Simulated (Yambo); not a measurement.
LuN, 2 atoms in the cell. It takes space group Fm-3m (No. 225, cubic). Conventional cell: a = 4.766 Å, b = 4.766 Å, c = 4.766 Å, α = 90.00°, β = 90.00°, γ = 90.00°. Lu (site symmetry m-3m) has 6 N at 2.38 Å as nearest neighbours. N (site symmetry m-3m) is surrounded by 6 Lu at 2.38 Å. 

```yaml
Program: Yambo 5.3.0
Task: optical spectrum
Functional: PBEsol
Potentials_or_basis: PseudoDojo 0.4.1 SR PBEsol standard
Cutoff: 1361 eV
Density_cutoff: 5442 eV
k_mesh: 16 × 16 × 16
Occupations: fermi-dirac, width 0.05 eV
Spin: no spin polarisation
k_mesh_of_the_self-consistent_run: 16 × 16 × 16
Direction_of_the_field_or_of_q_to_0: y
Broadening: 0.1 eV
Kernel: adiabatic LDA
Top_of_the_energy_range: 15 eV
Energy_points: 300
Correction_of_the_levels: none
Bands_in_the_response: 30
Cutoff_of_the_response_matrix: 2 Ry
```

Potentials or basis: PseudoDojo 0.4.1 SR PBEsol standard.

Run with:

```sh
$ OMP_NUM_THREADS=1 pw.x -in scf.in > scf.out
$ OMP_NUM_THREADS=1 pw.x -in nscf.in > nscf.out
$ cd tmp/pwscf.save; p2y; mv SAVE ../..; cd ../..
$ OMP_NUM_THREADS=1 yambo
$ OMP_NUM_THREADS=1 yambo -F optics2.in -J optics2 -C optics2_out
```

Hardware: 1 thread of Arm Neoverse V2 (shared host).

Estimate the wall time of this run.

It took 6.9 min on 1 thread of Arm Neoverse V2 (shared host).
